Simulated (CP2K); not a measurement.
Al2O3:

```
CELL_PARAMETERS angstrom
5.56391 0.00000 0.00000
2.84120 4.78379 0.00000
0.00000 0.00000 4.92453
ATOMIC_POSITIONS crystal
Al 0.00767 0.32864 0.93177
Al 0.67136 0.99233 0.93177
Al 0.32864 0.00767 0.43177
Al 0.99233 0.67136 0.43177
O 0.21910 0.78090 0.48915
O 0.10106 0.34116 0.58752
O 0.65884 0.89894 0.58752
O 0.34116 0.10106 0.08752
O 0.89894 0.65884 0.08752
O 0.78090 0.21910 0.98915
```

Measurements of this composition are mostly on another form, of space group No. 167.

Base run:

| Property | Result |
| --- | --- |
| Program | CP2K 2026.2 |
| Functional | PBEsol |
| Potentials or basis | POTENTIAL_UZH Al GTH-PBE-q3, O GTH-PBE-q6; DZVP-MOLOPT-PBE-GTH basis |
| Density cutoff | 11565 eV |
| k mesh | 4 × 4 × 4 |
| Occupations | fermi-dirac, width 0.05 eV |
| Spin | no spin polarisation |

Its results: band gap on the k mesh 4.26 eV, direct; pressure 3.5 GPa; largest force 0.208 eV/Å.

Task: After a change of settings the same cell gave: band gap on the k mesh 4.16 eV, direct; pressure 3.2 GPa; largest force 0.220 eV/Å. Which change was it?
A. functional from PBEsol to LDA
B. functional from PBEsol to r2SCAN
C. functional from PBEsol to AM05
D. functional from PBEsol to PBE

Result: A.

LDA binds more tightly than PBEsol, so the same cell stands under less pressure.

Caveats: the potentials were made for another functional, which shifts forces and pressure; the basis of atomic orbitals isn't converged, which shifts pressures, moduli and gaps.

Time and hardware: 7 timed runs behind this (inputs of 10 atoms) needed 83 s to 3.4 min of wall time each (median 97 s), on one thread of Intel Xeon 6975P-C (Granite Rapids). For example: PBEsol band structure, 83 s; PBE single point, 90 s; LDA band structure, 92 s; AM05 single point, 97 s; r2SCAN band structure, 3.4 min. This isn't a like-for-like benchmark. The hosts were shared, so the times are rough.
